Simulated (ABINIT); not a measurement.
The system is CaClF (Rorisite).

```xyz
6
Lattice="3.8940 0.0000 0.0000 0.0000 3.8940 0.0000 0.0000 0.0000 6.8180" Properties=species:S:1:pos:R:3 pbc="T T T"
Ca    0.0000    1.9470    5.4803
Ca    1.9470    0.0000    1.3377
Cl    0.0000    1.9470    2.4327
Cl    1.9470    0.0000    4.3853
F     1.9470    1.9470    0.0000
F     0.0000    0.0000    0.0000
```

Base run:

| Quantity | Value |
| --- | --- |
| Program | ABINIT 10.8.3 (patched build) |
| Functional | AM05 |
| Potentials or basis | JTH PAW PBE v2.0 |
| Cutoff | 816 eV |
| k mesh | 7 × 7 × 4 |
| Occupations | fermi-dirac, width 0.05 eV |
| Spin | no spin polarisation |

Its results: band gap on the k mesh 5.58 eV, direct; pressure -1.2 GPa; largest force 0.141 eV/Å.

Task: The run is repeated on the same cell with these changes: functional from AM05 to PBEsol. What comes out?

Result: Band gap on the k mesh 5.52 eV, direct; pressure -2.5 GPa; largest force 0.160 eV/Å.

Caveats: the PAW data sets were made with another functional, which shifts forces and pressure a little.

Wall times with 6 atoms in the input: AM05 band structure, 3.6 min; PBEsol band structure, 3.7 min. They ran on 4 MPI ranks of Arm Neoverse V1. Launch command: `mpirun --bind-to none -np 4 abinit run.abi > log 2>&1`. This isn't a like-for-like benchmark. The hosts were shared with other jobs, which can slow a run.
